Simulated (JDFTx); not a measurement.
Crystal: HfOs.

```
Os Hf
1.0
     3.23900    0.00000    0.00000
     0.00000    3.23900    0.00000
     0.00000    0.00000    3.23900
Os Hf
1 1
Cartesian
  1.6195 1.6195 1.6195
  0.0000 0.0000 0.0000
```

| Property | Result |
| --- | --- |
| Program | JDFTx 1.7.0 (patched build) |
| Task | single point |
| Functional | PBE |
| Potentials or basis | PseudoDojo-SR-PBE-0.5-standard |
| Cutoff | 1007 eV |
| Density cutoff | 8055 eV |
| k mesh | 8 × 8 × 8 |
| Occupations | fermi-dirac, width 0.05 eV |
| Spin | no spin polarisation |

On this cell: pressure 4.3 GPa; largest force zero by symmetry; band gap on the k mesh none (metal or under the smearing width).

The same run follows on a disturbed copy (atoms moved at random, drawn with an rms of 0.05 Å):

```xyz
2
Lattice="3.2390 0.0000 0.0000 0.0000 3.2390 0.0000 0.0000 0.0000 3.2390" Properties=species:S:1:pos:R:3 pbc="T T T"
Os    1.6268    1.5929    1.5959
Hf   -0.0164   -0.0217   -0.0294
```

What does the disturbed cell give?

The energy (extrapolated to zero smearing) moves by +1.3 meV/atom; pressure 4.4 GPa; largest force 0.212 eV/Å; band gap on the k mesh none (metal or under the smearing width).

Forces in eV/Å, atoms in the order of the input:
```
Os  -0.202  0.042 -0.050
Hf   0.202 -0.042  0.050
```

Timing: of two timed runs behind this (PBE single point; inputs of 2 atoms), the shorter needed 82 s of wall time and the longer 9 min, on one thread of Arm Neoverse V2. Launch command: `jdftx -c 1 -i HfOs.in -o HfOs.out`. The hosts were shared with other jobs.
